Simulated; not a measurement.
Runs of the program on AlRh. Symmetry: Pm-3m, No. 221, cubic system. Conventional cell: a = 2.977 Å, b = 2.977 Å, c = 2.977 Å, α = 90.00°, β = 90.00°, γ = 90.00°. Rh (site symmetry m-3m) has 8 Al at 2.58 Å as nearest neighbours. Around Al (site symmetry m-3m) lie 8 Rh at 2.58 Å. The cell comes from a database or a generator and needn't be the stable form of this composition.

```csv
level,gap on the mesh (eV),pressure (GPa),relaxed volume (Å³/atom)
PBE,none,0.0,(a)
PBE+D3(BJ)-ATM,none,0.0,13.16
PBE+D3(BJ),none,0.0,13.07
PBE+D4,none,0.0,13.05
```

Alike in all rows: task relaxation of cell and atoms; potentials or basis built-in PAW; no spin polarisation; cell relaxed; k mesh 9 × 9 × 9; cutoff (eV) 420; smearing fermi-dirac 0.05 eV.

Problem. Fill in the values left out.

Solution. (a) 13.51.

Caveats: the plane-wave basis is chosen anew once the cell has moved, so the energies of steps on either side of that aren't comparable; pairwise dispersion overbinds metals, which lowers pressure and volume (some runs).

A k mesh can miss the band edges, and the runs leave out spin-orbit coupling on Rh.

A gap of «none» marks a metal or a gap under the smearing width.

Time and hardware: 4 timed runs behind this (inputs of 2 atoms) took 2 to 2.6 s of wall time each, on 2 threads of Arm Neoverse V2. Among them: PBE+D3(BJ) cell relaxation, 2 s; PBE cell relaxation, 2.1 s; PBE+D4 cell relaxation, 2.5 s. Each time covers all that its run computed. The hosts were shared with other jobs. The program was a development build.
